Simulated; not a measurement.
**Straining BiPd**

Method: DFT PBEsol, scalar-relativistic, plane waves, PAW. Run with 420 eV cutoff, 12×12×10 k-mesh, Gaussian smearing of 0.10 eV, no spin polarisation.

Reference structure (relaxed):

```
CELL_PARAMETERS angstrom
4.25456 0.00000 0.00000
-2.12728 3.68455 0.00000
0.00000 0.00000 5.64250
ATOMIC_POSITIONS crystal
Bi 0.33333 0.66667 0.25000
Bi 0.66667 0.33333 0.75000
Pd 0.00000 0.00000 0.00000
Pd 0.00000 0.00000 0.50000
```

Deformation: shear that moves c along a by the strain times its height over the a-b plane, the cell held and the atoms relaxed, all within the symmetry that the strain leaves. Energies are extrapolated to zero smearing.

Spin–orbit coupling is left out, which can shift energies with elements as heavy as these.

(1) Give the structure at +4.5 %.

Results:

(1)
```
CELL_PARAMETERS angstrom
4.25456 0.00000 0.00000
-2.12728 3.68455 0.00000
0.25391 0.00000 5.64250
ATOMIC_POSITIONS crystal
Bi 0.33286 0.66573 0.25000
Bi 0.66714 0.33427 0.75000
Pd 0.00000 0.00000 0.00000
Pd 0.00000 0.00000 0.50000
```
Space group C2/c (15), 5.9 meV/atom over the relaxed crystal.

Wall-clock times with 4 atoms in the input, where recorded: PBEsol single point, 20 s on one thread of Arm Neoverse V1; PBEsol relaxation (5 runs), 2 to 3.3 min each on one thread of Arm Neoverse V2. The times give a sense of scale, and aren't a controlled comparison. The hosts were shared with other jobs. The program was a development build.
